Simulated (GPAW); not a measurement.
# Pt (P6_3/mmc) in GPAW: notebook

Runs on Pt. Level: PBEsol. Tasks: relaxation of cell and atoms.

All numbers are computed with GPAW 26.7.0; they aren't measurements. Logs are shortened: lines on timing, memory, paths and dates and some standing lists are left out, and cuts for length are marked. The log counts tension as positive stress, the text compression.

## 1. The crystal as given

It takes space group P6_3/mmc (No. 194, hexagonal). The conventional cell has a = 2.761 Å, b = 2.761 Å, c = 4.792 Å, α = 90.00°, β = 90.00°, γ = 120.00°. Pt (site symmetry -6m2) is surrounded by 12 Pt at 2.76 to 2.88 Å.

This isn't the form of Pt at room conditions, which is fcc.

## 2. Relaxation of cell and atoms, PBEsol, target pressure 5 GPa, at which the enthalpy is minimised

run.py reads:

```python
from ase import Atoms
from ase.filters import FrechetCellFilter
from ase.io import write
from ase.optimize import BFGS
from ase.units import GPa
from gpaw import GPAW, PW, setup_paths

setup_paths.insert(0, '.')

atoms = Atoms(['Pt', 'Pt'],
              cell=[[2.7606656158, 0.0, 0.0],
                    [-1.3803328079, 2.3908065546, 0.0],
                    [0.0, 0.0, 4.792134]],
              scaled_positions=[[0.3333333333, 0.6666666667, 0.25],
                                [0.6666666667, 0.3333333333, 0.75]],
              pbc=True)

calc = GPAW(mode=PW(600),
            xc='PBEsol',
            kpts={'size': (8, 8, 4), 'gamma': True},
            occupations={'name': 'fermi-dirac', 'width': 0.05},
            nbands=29,
            convergence={'density': 1e-05, 'forces': 0.0001},
            maxiter=150,
            txt='gpaw.txt')
atoms.calc = calc
opt = BFGS(FrechetCellFilter(atoms, scalar_pressure=5 * GPa), trajectory='relax.traj', logfile='-')
done = opt.run(fmax=0.02, steps=60)
calc.write('gs.gpw')
write('result.traj', atoms)
print('Converged:', done)
print('Cell:', atoms.cell.cellpar().round(4))
print('Volume:', round(atoms.get_volume(), 4))
print(atoms.get_scaled_positions().round(5))
```

Potentials or basis: PAW data sets generated in the run's folder for this functional, pw.

Started as:

```bash
$ gpaw-setup -f PBEsol Pt
$ OMP_NUM_THREADS=1 python run.py
```

gpaw.txt:

```text
__  _  _
 | _ |_)|_||  |
 |__||  | ||/\| - 26.7.0

Input parameters:
  mode=PW(ecut=600.0),
  convergence={'density': 1e-05, 'forces': 0.0001},
  kpts=MonkhorstPack(size=(8, 8, 4), gamma=True),
  maxiter=150,
  nbands=29,
  occupations=Occupations(name='fermi-dirac', width=0.05),
  xc=XC(name='PBEsol')

Diagonalizing LCAO Hamiltonian
Converting LCAO to pw mode

          Pt

        Pt

Atoms  # Å, Bohr magnetons
|   | symbol |         x |        y |        z |    initial magnetic moments |
|---|--------|-----------|----------|----------|-----------------------------|
| 0 |     Pt | -0.000000 | 1.593871 | 1.198033 | ( 0.0000,  0.0000,  0.0000) |
| 1 |     Pt |  1.380333 | 0.796936 | 3.594100 | ( 0.0000,  0.0000,  0.0000) |

Unit cell  # Å
| periodic |         x |        y |        z |  lengths |     angles |
|----------|-----------|----------|----------|----------|------------|
|      yes |  2.760666 | 0.000000 | 0.000000 | 2.760666 |  90.000000 |
|      yes | -1.380333 | 2.390807 | 0.000000 | 2.760666 |  90.000000 |
|      yes |  0.000000 | 0.000000 | 4.792134 | 4.792134 | 120.000000 |

Number of symmetries: 12
Symmetry operations  # r_c * U_cc + t_c -> r_c
|    | kind |            matrix            |
|----|------|------------------------------|
|  0 |  σ   |  1, 1, 0,  0,-1, 0,  0, 0, 1 |
|  1 |  S6  |  1, 1, 0, -1, 0, 0,  0, 0,-1 |
|  2 |  E   |  1, 0, 0,  0, 1, 0,  0, 0, 1 |
|  3 |  C2  |  1, 0, 0, -1,-1, 0,  0, 0,-1 |
|  4 |  C2  |  0, 1, 0,  1, 0, 0,  0, 0,-1 |
|  5 |  C3  |  0, 1, 0, -1,-1, 0,  0, 0, 1 |
|  6 |  S6  |  0,-1, 0,  1, 1, 0,  0, 0,-1 |
|  7 |  σ   |  0,-1, 0, -1, 0, 0,  0, 0, 1 |
|  8 |  σ   | -1, 0, 0,  1, 1, 0,  0, 0, 1 |
|  9 |  i   | -1, 0, 0,  0,-1, 0,  0, 0,-1 |
| 10 |  C3  | -1,-1, 0,  1, 0, 0,  0, 0, 1 |
| 11 |  C2  | -1,-1, 0,  0, 1, 0,  0, 0,-1 |
[... 148 lines left out ...]
|         10 |         7.623 |     2.000 |
|         11 |         7.985 |     2.000 |
|         12 |         7.985 |     2.000 |
|         13 |         9.223 |     2.000 |
|         14 |         9.223 |     2.000 |
|         15 |        10.266 |     2.000 |
[... 8 lines left out ...]
|         24 |        33.917 |     0.000 |
|         25 |        33.917 |     0.000 |
|        ... |               |           |
|         28 |        35.777 |     0.000 |

No gap
No difference between direct/indirect transitions

Stress tensor  # eV/Ang^3
|         x |         y |        z |
|-----------|-----------|----------|
|  0.059628 | -0.000000 | 0.000000 |
| -0.000000 |  0.059628 | 0.000000 |
|  0.000000 |  0.000000 | 0.078327 |

Forces  # eV/Ang
|        x |        y |        z |
|----------|----------|----------|
|  0.00000 |  0.00000 |  0.00000 |  # Pt   0
| -0.00000 | -0.00000 | -0.00000 |  # Pt   1

Interpolating wave functions to new cell

          Pt

        Pt

Atoms  # Å, Bohr magnetons
|   | symbol |         x |        y |        z |    initial magnetic moments |
|---|--------|-----------|----------|----------|-----------------------------|
| 0 |     Pt | -0.000000 | 1.577600 | 1.183301 | ( 0.0000,  0.0000,  0.0000) |
| 1 |     Pt |  1.366242 | 0.788800 | 3.549904 | ( 0.0000,  0.0000,  0.0000) |

Unit cell  # Å
| periodic |         x |         y |         z |  lengths |     angles |
|----------|-----------|-----------|-----------|----------|------------|
|      yes |  2.732484 |  0.000000 | -0.000000 | 2.732484 |  90.000000 |
|      yes | -1.366242 |  2.366400 | -0.000000 | 2.732484 |  90.000000 |
|      yes | -0.000000 | -0.000000 |  4.733205 | 4.733205 | 120.000000 |

Number of symmetries: 12
Symmetry operations  # r_c * U_cc + t_c -> r_c
|    | kind |            matrix            |
|----|------|------------------------------|
|  0 |  σ   |  1, 1, 0,  0,-1, 0,  0, 0, 1 |
|  1 |  S6  |  1, 1, 0, -1, 0, 0,  0, 0,-1 |
|  2 |  E   |  1, 0, 0,  0, 1, 0,  0, 0, 1 |
|  3 |  C2  |  1, 0, 0, -1,-1, 0,  0, 0,-1 |
|  4 |  C2  |  0, 1, 0,  1, 0, 0,  0, 0,-1 |
|  5 |  C3  |  0, 1, 0, -1,-1, 0,  0, 0, 1 |
|  6 |  S6  |  0,-1, 0,  1, 1, 0,  0, 0,-1 |
|  7 |  σ   |  0,-1, 0, -1, 0, 0,  0, 0, 1 |
|  8 |  σ   | -1, 0, 0,  1, 1, 0,  0, 0, 1 |
|  9 |  i   | -1, 0, 0,  0,-1, 0,  0, 0,-1 |
| 10 |  C3  | -1,-1, 0,  1, 0, 0,  0, 0, 1 |
| 11 |  C2  | -1,-1, 0,  0, 1, 0,  0, 0,-1 |
[... 147 lines left out ...]
|         10 |         8.074 |     2.000 |
|         11 |         8.462 |     2.000 |
|         12 |         8.462 |     2.000 |
|         13 |         9.741 |     2.000 |
|         14 |         9.741 |     2.000 |
|         15 |        10.770 |     2.000 |
[... 8 lines left out ...]
|         24 |        34.726 |     0.000 |
|         25 |        34.726 |     0.000 |
|        ... |               |           |
|         28 |        36.860 |     0.000 |

No gap
No difference between direct/indirect transitions

Stress tensor  # eV/Ang^3
|        x |         y |         z |
|----------|-----------|-----------|
| 0.008161 |  0.000000 |  0.000000 |
| 0.000000 |  0.008161 | -0.000000 |
| 0.000000 | -0.000000 |  0.034029 |

Forces  # eV/Ang
|        x |        y |        z |
|----------|----------|----------|
| -0.00000 | -0.00000 | -0.00002 |  # Pt   0
|  0.00000 |  0.00000 |  0.00002 |  # Pt   1

Interpolating wave functions to new cell

          Pt

        Pt

Atoms  # Å, Bohr magnetons
|   | symbol |         x |        y |        z |    initial magnetic moments |
|---|--------|-----------|----------|----------|-----------------------------|
| 0 |     Pt | -0.000000 | 1.564098 | 1.166688 | ( 0.0000,  0.0000,  0.0000) |
| 1 |     Pt |  1.354548 | 0.782049 | 3.500067 | ( 0.0000,  0.0000,  0.0000) |

Unit cell  # Å
| periodic |         x |         y |         z |  lengths |     angles |
|----------|-----------|-----------|-----------|----------|------------|
|      yes |  2.709097 | -0.000000 |  0.000000 | 2.709097 |  90.000000 |
|      yes | -1.354548 |  2.346147 | -0.000000 | 2.709097 |  90.000000 |
|      yes | -0.000000 |  0.000000 |  4.666755 | 4.666755 | 120.000000 |

Number of symmetries: 12
Symmetry operations  # r_c * U_cc + t_c -> r_c
|    | kind |            matrix            |
|----|------|------------------------------|
|  0 |  σ   |  1, 1, 0,  0,-1, 0,  0, 0, 1 |
|  1 |  S6  |  1, 1, 0, -1, 0, 0,  0, 0,-1 |
|  2 |  E   |  1, 0, 0,  0, 1, 0,  0, 0, 1 |
|  3 |  C2  |  1, 0, 0, -1,-1, 0,  0, 0,-1 |
|  4 |  C2  |  0, 1, 0,  1, 0, 0,  0, 0,-1 |
|  5 |  C3  |  0, 1, 0, -1,-1, 0,  0, 0, 1 |
|  6 |  S6  |  0,-1, 0,  1, 1, 0,  0, 0,-1 |
|  7 |  σ   |  0,-1, 0, -1, 0, 0,  0, 0, 1 |
|  8 |  σ   | -1, 0, 0,  1, 1, 0,  0, 0, 1 |
|  9 |  i   | -1, 0, 0,  0,-1, 0,  0, 0,-1 |
| 10 |  C3  | -1,-1, 0,  1, 0, 0,  0, 0, 1 |
| 11 |  C2  | -1,-1, 0,  0, 1, 0,  0, 0,-1 |
[... 184 lines left out ...]
          Pt

        Pt

Atoms  # Å, Bohr magnetons
|   | symbol |         x |        y |        z |    initial magnetic moments |
|---|--------|-----------|----------|----------|-----------------------------|
| 0 |     Pt | -0.000000 | 1.566560 | 1.165423 | ( 0.0000,  0.0000,  0.0000) |
| 1 |     Pt |  1.356681 | 0.783280 | 3.496272 | ( 0.0000,  0.0000,  0.0000) |

Unit cell  # Å
| periodic |         x |        y |        z |  lengths |     angles |
|----------|-----------|----------|----------|----------|------------|
|      yes |  2.713362 | 0.000000 | 0.000000 | 2.713362 |  90.000000 |
|      yes | -1.356681 | 2.349840 | 0.000000 | 2.713362 |  90.000000 |
|      yes | -0.000000 | 0.000000 | 4.661695 | 4.661695 | 120.000000 |

Number of symmetries: 12
Symmetry operations  # r_c * U_cc + t_c -> r_c
|    | kind |            matrix            |
|----|------|------------------------------|
|  0 |  σ   |  1, 1, 0,  0,-1, 0,  0, 0, 1 |
|  1 |  S6  |  1, 1, 0, -1, 0, 0,  0, 0,-1 |
|  2 |  E   |  1, 0, 0,  0, 1, 0,  0, 0, 1 |
|  3 |  C2  |  1, 0, 0, -1,-1, 0,  0, 0,-1 |
|  4 |  C2  |  0, 1, 0,  1, 0, 0,  0, 0,-1 |
|  5 |  C3  |  0, 1, 0, -1,-1, 0,  0, 0, 1 |
|  6 |  S6  |  0,-1, 0,  1, 1, 0,  0, 0,-1 |
|  7 |  σ   |  0,-1, 0, -1, 0, 0,  0, 0, 1 |
|  8 |  σ   | -1, 0, 0,  1, 1, 0,  0, 0, 1 |
|  9 |  i   | -1, 0, 0,  0,-1, 0,  0, 0,-1 |
| 10 |  C3  | -1,-1, 0,  1, 0, 0,  0, 0, 1 |
| 11 |  C2  | -1,-1, 0,  0, 1, 0,  0, 0,-1 |
[... 184 lines left out ...]
          Pt

        Pt

Atoms  # Å, Bohr magnetons
|   | symbol |         x |        y |        z |    initial magnetic moments |
|---|--------|-----------|----------|----------|-----------------------------|
| 0 |     Pt | -0.000000 | 1.573851 | 1.156826 | ( 0.0000,  0.0000,  0.0000) |
| 1 |     Pt |  1.362995 | 0.786925 | 3.470481 | ( 0.0000,  0.0000,  0.0000) |

Unit cell  # Å
| periodic |         x |         y |        z |  lengths |     angles |
|----------|-----------|-----------|----------|----------|------------|
|      yes |  2.725990 | -0.000000 | 0.000000 | 2.725990 |  90.000000 |
|      yes | -1.362995 |  2.360776 | 0.000000 | 2.725990 |  90.000000 |
|      yes | -0.000000 |  0.000000 | 4.627307 | 4.627307 | 120.000000 |

Number of symmetries: 12
Symmetry operations  # r_c * U_cc + t_c -> r_c
|    | kind |            matrix            |
|----|------|------------------------------|
|  0 |  σ   |  1, 1, 0,  0,-1, 0,  0, 0, 1 |
|  1 |  S6  |  1, 1, 0, -1, 0, 0,  0, 0,-1 |
|  2 |  E   |  1, 0, 0,  0, 1, 0,  0, 0, 1 |
|  3 |  C2  |  1, 0, 0, -1,-1, 0,  0, 0,-1 |
|  4 |  C2  |  0, 1, 0,  1, 0, 0,  0, 0,-1 |
|  5 |  C3  |  0, 1, 0, -1,-1, 0,  0, 0, 1 |
|  6 |  S6  |  0,-1, 0,  1, 1, 0,  0, 0,-1 |
|  7 |  σ   |  0,-1, 0, -1, 0, 0,  0, 0, 1 |
|  8 |  σ   | -1, 0, 0,  1, 1, 0,  0, 0, 1 |
|  9 |  i   | -1, 0, 0,  0,-1, 0,  0, 0,-1 |
| 10 |  C3  | -1,-1, 0,  1, 0, 0,  0, 0, 1 |
| 11 |  C2  | -1,-1, 0,  0, 1, 0,  0, 0,-1 |
[... 166 lines left out ...]
No gap
No difference between direct/indirect transitions

Stress tensor  # eV/Ang^3
|         x |         y |         z |
|-----------|-----------|-----------|
| -0.029857 |  0.000000 |  0.000000 |
|  0.000000 | -0.029857 |  0.000000 |
|  0.000000 |  0.000000 | -0.025809 |

Forces  # eV/Ang
|        x |       y |        z |
|----------|---------|----------|
| -0.00000 | 0.00000 |  0.00001 |  # Pt   0
|  0.00000 | 0.00000 | -0.00001 |  # Pt   1

Interpolating wave functions to new cell

          Pt

        Pt

Atoms  # Å, Bohr magnetons
|   | symbol |         x |        y |        z |    initial magnetic moments |
|---|--------|-----------|----------|----------|-----------------------------|
| 0 |     Pt | -0.000000 | 1.574657 | 1.154321 | ( 0.0000,  0.0000,  0.0000) |
| 1 |     Pt |  1.363693 | 0.787328 | 3.462967 | ( 0.0000,  0.0000,  0.0000) |

Unit cell  # Å
| periodic |         x |        y |         z |  lengths |     angles |
|----------|-----------|----------|-----------|----------|------------|
|      yes |  2.727385 | 0.000000 | -0.000000 | 2.727385 |  90.000000 |
|      yes | -1.363693 | 2.361985 |  0.000000 | 2.727385 |  90.000000 |
|      yes | -0.000000 | 0.000000 |  4.617288 | 4.617288 | 120.000000 |

Number of symmetries: 12
Symmetry operations  # r_c * U_cc + t_c -> r_c
|    | kind |            matrix            |
|----|------|------------------------------|
|  0 |  σ   |  1, 1, 0,  0,-1, 0,  0, 0, 1 |
|  1 |  S6  |  1, 1, 0, -1, 0, 0,  0, 0,-1 |
|  2 |  E   |  1, 0, 0,  0, 1, 0,  0, 0, 1 |
|  3 |  C2  |  1, 0, 0, -1,-1, 0,  0, 0,-1 |
|  4 |  C2  |  0, 1, 0,  1, 0, 0,  0, 0,-1 |
|  5 |  C3  |  0, 1, 0, -1,-1, 0,  0, 0, 1 |
|  6 |  S6  |  0,-1, 0,  1, 1, 0,  0, 0,-1 |
|  7 |  σ   |  0,-1, 0, -1, 0, 0,  0, 0, 1 |
|  8 |  σ   | -1, 0, 0,  1, 1, 0,  0, 0, 1 |
|  9 |  i   | -1, 0, 0,  0,-1, 0,  0, 0,-1 |
| 10 |  C3  | -1,-1, 0,  1, 0, 0,  0, 0, 1 |
| 11 |  C2  | -1,-1, 0,  0, 1, 0,  0, 0,-1 |
[... 164 lines left out ...]
No gap
No difference between direct/indirect transitions

Stress tensor  # eV/Ang^3
|         x |         y |         z |
|-----------|-----------|-----------|
| -0.030478 | -0.000000 | -0.000000 |
| -0.000000 | -0.030478 |  0.000000 |
|  0.000000 |  0.000000 | -0.030229 |

Forces  # eV/Ang
|        x |       y |        z |
|----------|---------|----------|
|  0.00000 | 0.00000 |  0.00004 |  # Pt   0
| -0.00000 | 0.00000 | -0.00004 |  # Pt   1

# Writing to gs.gpw (mode='')
```

It took 40 s on 1 thread of AMD EPYC 9R45 (Zen 5), shared host; peak memory 0.25 GiB.

Results:

```yaml
Free_energy: -14.4436 eV
Relaxed_volume: 14.87 Å³/atom
Relaxed_cell: a = 2.727 Å, b = 2.727 Å, c = 4.617 Å, α = 90.00°, β = 90.00°, γ = 120.00°
Space_group_after_relaxing_to_0.05_Å: P6_3/mmc (No. 194)
Energy_change_on_relaxing_the_enthalpy_is_what_falls: -23.0 meV/atom
Ionic_steps: 6
Pressure_after_relaxing: 4.9 GPa
Band_gap_on_the_k_mesh: none (metal or under the smearing width)
```

Step by step:
```tsv
step	energy change (eV)	largest force (eV/Å)	pressure (GPa)	volume (Å³)
1	0.0000	0.0000	-10.55	31.63
2	-0.0447	0.0000	-2.69	30.61
3	-0.0388	0.0000	6.12	29.66
4	-0.0423	0.0000	5.41	29.72
5	-0.0469	0.0000	4.57	29.78
6	-0.0460	0.0000	4.87	29.74
```

Final structure:
```yaml
crystal:
  lattice:
    - [2.72739, 0.00000, 0.00000]
    - [-1.36369, 2.36199, 0.00000]
    - [0.00000, 0.00000, 4.61729]
  atoms:
    - { symbol: Pt, position: [0.33333, 0.66667, 0.25000] }
    - { symbol: Pt, position: [0.66667, 0.33333, 0.75000] }
```

Levels at points of the mesh, in eV from the Fermi level:
| k point | band 12 | band 13 | band 14 | band 15 | band 16 | band 17 | band 18 | band 19 | band 20 | band 21 |
| --- | --- | --- | --- | --- | --- | --- | --- | --- | --- | --- |
| (0.00, 0.00, 0.00) | -3.24 | -3.24 | -2.14 | -2.14 | -0.80 | -0.24 | -0.24 | 5.50 | 15.26 | 16.49 |
| (0.00, 0.00, 0.50) | -3.72 | -3.72 | -3.72 | -0.88 | -0.88 | -0.88 | -0.88 | 12.96 | 12.96 | 15.89 |
| (0.50, 0.50, 0.00) | -3.11 | -2.95 | 0.12 | 0.25 | 0.51 | 2.37 | 3.92 | 7.74 | 9.36 | 10.31 |
| (0.50, 0.50, 0.50) | -2.06 | -0.98 | -0.98 | 0.40 | 0.40 | 1.71 | 1.71 | 6.91 | 6.91 | 14.98 |

Caveat: the real-space grid changes only in steps as the cell moves. The run has no spin-orbit coupling, so splittings on Pt are missing.

## 3. Relaxation of cell and atoms, PBEsol, target pressure 10 GPa, at which the enthalpy is minimised

run.py, as its differences from that of step 2:

```diff
@@ -26,3 +26,3 @@
 atoms.calc = calc
-opt = BFGS(FrechetCellFilter(atoms, scalar_pressure=5 * GPa), trajectory='relax.traj', logfile='-')
+opt = BFGS(FrechetCellFilter(atoms, scalar_pressure=10 * GPa), trajectory='relax.traj', logfile='-')
 done = opt.run(fmax=0.02, steps=60)
```

Potentials or basis: PAW data sets generated in the run's folder for this functional, pw.

Started as:

```bash
$ gpaw-setup -f PBEsol Pt
$ OMP_NUM_THREADS=1 python run.py
```

Run time: 47 s. Hardware: 1 thread of AMD EPYC 9R45 (Zen 5), shared host; peak memory 0.27 GiB.

It converged, with:

| Property | Result |
| --- | --- |
| Free energy | -14.4217 eV |
| Relaxed volume | 14.64 Å³/atom |
| Relaxed cell | a = 2.714 Å, b = 2.714 Å, c = 4.587 Å, α = 90.00°, β = 90.00°, γ = 120.00° |
| Space group after relaxing (to 0.05 Å) | P6_3/mmc (No. 194) |
| Energy change on relaxing (the enthalpy is what falls) | -12.2 meV/atom |
| Ionic steps | 7 |
| Pressure after relaxing | 9.9 GPa |
| Band gap on the k mesh | none (metal or under the smearing width) |

Step by step:
```
step  energy change (eV)  largest force (eV/Å)  pressure (GPa)  volume (Å³)
   1              0.0000                0.0000          -10.55        31.63
   2             -0.0474                0.0000            0.18        30.28
   3             -0.0117                0.0000           11.63        29.16
   4             -0.0202                0.0000           10.39        29.26
   5             -0.0282                0.0000            9.29        29.34
   6             -0.0261                0.0000            9.65        29.30
   7             -0.0245                0.0000            9.94        29.27
```

Final structure:
```cif
data_structure
_symmetry_space_group_name_H-M 'P 1'
_symmetry_Int_Tables_number 1
_cell_length_a 2.7144
_cell_length_b 2.7144
_cell_length_c 4.5872
_cell_angle_alpha 90.000
_cell_angle_beta 90.000
_cell_angle_gamma 120.000
_cell_volume 29.27
loop_
_atom_site_label
_atom_site_type_symbol
_atom_site_fract_x
_atom_site_fract_y
_atom_site_fract_z
_atom_site_occupancy
Pt1 Pt 0.33333 0.66667 0.25000 1
Pt2 Pt 0.66667 0.33333 0.75000 1
```

Levels at points of the mesh, in eV from the Fermi level:
```csv
k point,band 12,band 13,band 14,band 15,band 16,band 17,band 18,band 19,band 20,band 21
"(0.00, 0.00, 0.00)",-3.33,-3.33,-2.21,-2.21,-0.85,-0.25,-0.25,5.64,15.23,16.52
"(0.00, 0.00, 0.50)",-3.82,-3.82,-3.82,-0.90,-0.90,-0.90,-0.90,13.11,13.11,15.91
"(0.50, 0.50, 0.00)",-3.18,-3.05,0.13,0.25,0.52,2.40,3.98,7.83,9.47,10.47
"(0.50, 0.50, 0.50)",-2.13,-1.02,-1.02,0.41,0.41,1.71,1.71,7.04,7.04,15.08
```

Caveat: the real-space grid changes only in steps as the cell moves.
